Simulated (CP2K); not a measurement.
AlPt3:

```
CELL_PARAMETERS angstrom
3.88993 0.00000 0.00000
0.00000 3.88993 0.00000
0.00000 0.00000 3.88993
ATOMIC_POSITIONS crystal
Pt 0.50000 0.00000 0.50000
Pt 0.50000 0.50000 0.00000
Pt 0.00000 0.50000 0.50000
Al 0.00000 0.00000 0.00000
```

The cell comes from a database or a generator and needn't be the stable form of this composition.

Base run:

| Quantity | Value |
| --- | --- |
| Program | CP2K 2026.2 |
| Functional | BEEF-vdW |
| Potentials or basis | POTENTIAL_UZH Pt GTH-PBE-q18, Al GTH-PBE-q3; TZVP-MOLOPT-PBE-GTH basis |
| Density cutoff | 9184 eV |
| k mesh | 7 × 7 × 7 |
| Occupations | fermi-dirac, width 0.05 eV |
| Spin | no spin polarisation |

Its results: band gap on the k mesh none (metal or under the smearing width); pressure 8.6 GPa.

Q: After a change of settings the same cell gave: band gap on the k mesh none (metal or under the smearing width); pressure -5.7 GPa. Which change was it?
A. functional from BEEF-vdW to vdW-DF-cx
B. functional from BEEF-vdW to BLYP
C. functional from BEEF-vdW to LDA
D. functional from BEEF-vdW to r2SCAN

A: C.

Caveats: the potentials were made for another functional, which shifts forces and pressure; the basis of atomic orbitals isn't converged, which shifts pressures, moduli and gaps.

Cost: 7 timed runs behind this (inputs of 4 atoms) needed 66 s to 2.6 min of wall time each (median 70 s), on one thread of Arm Neoverse V2. Launch command: `OMP_NUM_THREADS=1 cp2k.psmp -i alpt3_charges.inp -o alpt3_charges.out`. The hosts were shared with other jobs, which can slow a run.
